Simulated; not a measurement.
GaP: how the phase sets the permittivity

Plane-wave DFT, PBEsol, scalar-relativistic PAW potentials, cutoff 420 eV, no spin-orbit coupling; no spin polarisation. Each structure of GaP was relaxed within its symmetry; other phases aren't compared here. ε∞ and ε0 (at fixed strain) come from linear response and are means of the diagonal.

```csv
space group,atoms in cell,V (Å³/atom),gap on mesh (eV),ε∞,lowest optical mode at Γ (cm⁻¹)
P6_3mc,4,20.10,1.29,10.56,75
F-43m,2,20.11,1.50,10.63,357
```

Question: Order them by energy. Which have a polar axis, which are stable at Γ, and what static permittivity does each have?

Answer: F-43m 0 meV/atom, no unique polar axis, stable at Γ, ε0 = 12.6; P6_3mc 7 meV/atom, polar space group, stable at Γ, ε0 = 12.5. A polar space group allows a spontaneous polarisation; whether it can be switched wasn't computed. Without a unique polar axis or an inversion centre, and so allowed to be piezoelectric but not ferroelectric: F-43m. The mean ε0 hardly changes. Stability at Γ doesn't rule out soft modes elsewhere in the zone; Kohn–Sham gaps are too small and ε∞ as a rule too large. In thin films and nanowires, surface energy, strain and dopants can hold a phase that lies tens of meV per atom above the lowest. Meshes differ between cells, which leaves about 2 meV/atom open.

Cost: about 14 core-minutes for the runs cited, on Intel Xeon Platinum 8259CL (Skylake/Cascade Lake), AMD EPYC 9R45 (Zen 5) (shared hosts).